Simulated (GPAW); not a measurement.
ZnO (zincite):

```xyz
4
Lattice="3.2493 0.0000 0.0000 -1.6247 2.8140 0.0000 0.0000 0.0000 5.2057" Properties=species:S:1:pos:R:3 pbc="T T T"
Zn    1.6247    0.9380    0.0000
Zn    0.0000    1.8760    2.6029
O     0.0000    1.8760    4.5759
O     1.6247    0.9380    1.9730
```

```yaml
Program: GPAW 26.7.0
Task: relaxation of cell and atoms
Functional: SCAN
Potentials_or_basis: GPAW PAW data sets (gpaw-data 1.2.1)
Cutoff: 800 eV
Basis: pw
k_mesh: 6 × 6 × 3
Occupations: fermi-dirac, width 0.05 eV
Spin: no spin polarisation
```

At the start: pressure -2.1 GPa; volume 11.90 Å³/atom.

Task: How do energy, volume and symmetry change on relaxing?

Result: Over 16 steps the energy falls by 2.5 meV/atom and the volume is 11.73 Å³/atom (-1.5 %); space group P6_3mc (No. 186, to 0.05 Å).

Step by step:
```tsv
step	energy change (eV)	largest force (eV/Å)	pressure (GPa)	volume (Å³)
1	0.0000	0.1000	-2.08	47.60
2	-0.0014	0.0906	-1.85	47.52
3	-0.0058	0.0785	-0.15	46.98
4	-0.0060	0.0756	-0.10	46.96
5	0.0010	0.1243	2.59	46.17
6	-0.0088	0.0783	0.37	46.80
7	-0.0090	0.0507	0.42	46.79
8	-0.0093	0.0146	0.30	46.82
9	-0.0094	0.0284	0.09	46.89
10	-0.0095	0.0297	-0.03	46.92
11	-0.0096	0.0224	-0.13	46.95
12	-0.0097	0.0222	-0.19	46.97
13	-0.0097	0.0356	-0.19	46.97
14	-0.0098	0.0398	-0.11	46.95
15	-0.0098	0.0297	-0.02	46.92
16	-0.0099	0.0120	0.03	46.91
```

Final structure:
```
Zn O
1.0
     3.22599    0.00000    0.00000
    -1.61300    2.79379    0.00000
     0.00000    0.00000    5.20440
Zn O
2 2
Direct
  0.66667 0.33333 0.00608
  0.33333 0.66667 0.50596
  0.33333 0.66667 0.88507
  0.66667 0.33333 0.38549
```

Caveat: the k mesh is coarse; the real-space grid changes only in steps as the cell moves; the PAW data sets were made with another functional, which shifts forces and pressure a little.

The SCAN cell relaxation behind this (4 atoms in its input) took 37 min of wall time on one thread of Arm Neoverse V1. The host was shared with other jobs, which can slow a run.
